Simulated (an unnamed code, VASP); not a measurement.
## Two plane-wave programs on BaS

```xyz
2
Lattice="0.0000 3.1663 3.1663 3.1663 0.0000 3.1663 3.1663 3.1663 0.0000" Properties=species:S:1:pos:R:3 pbc="T T T"
Ba    0.0000    0.0000    0.0000
S     3.1663    3.1663    3.1663
```

Alike in both runs: functional PBEsol; k mesh 8 × 8 × 8; occupations gaussian, width 0.02 eV; no spin polarisation.

The unnamed code relaxed the structure, and its values are those at the end. VASP's run is a single point on that final structure, the one shown.

```csv
,VASP,unnamed code
version,VASP 6.6.1,unnamed code
potentials or method,"VASP PAW PBE potentials, release 64 (Ba_sv, S)","scalar-relativistic, plane waves, PAW"
plane-wave cutoff (eV),520,420
valence electrons in the cell,16,16
```

The unnamed code gave:

| Quantity | Value |
| --- | --- |
| gap on the k mesh at the Fermi level (eV) | 2.04 |
| least direct gap on the mesh (eV) | 2.13 |
| pressure (GPa) | 0.0 |

Question: What did VASP give for the same quantities?

Answer: gap on the k mesh at the Fermi level (eV): 1.93; least direct gap on the mesh (eV): 2.06; pressure (GPa): 0.7.

Caveats: the PAW data sets were made with another functional, which shifts forces and pressure a little (VASP); spin-orbit coupling is left out, which moves the levels of the heavy elements. PBEsol gaps usually lie below the measured ones, often by a third to a half. A k mesh can miss the band edges.
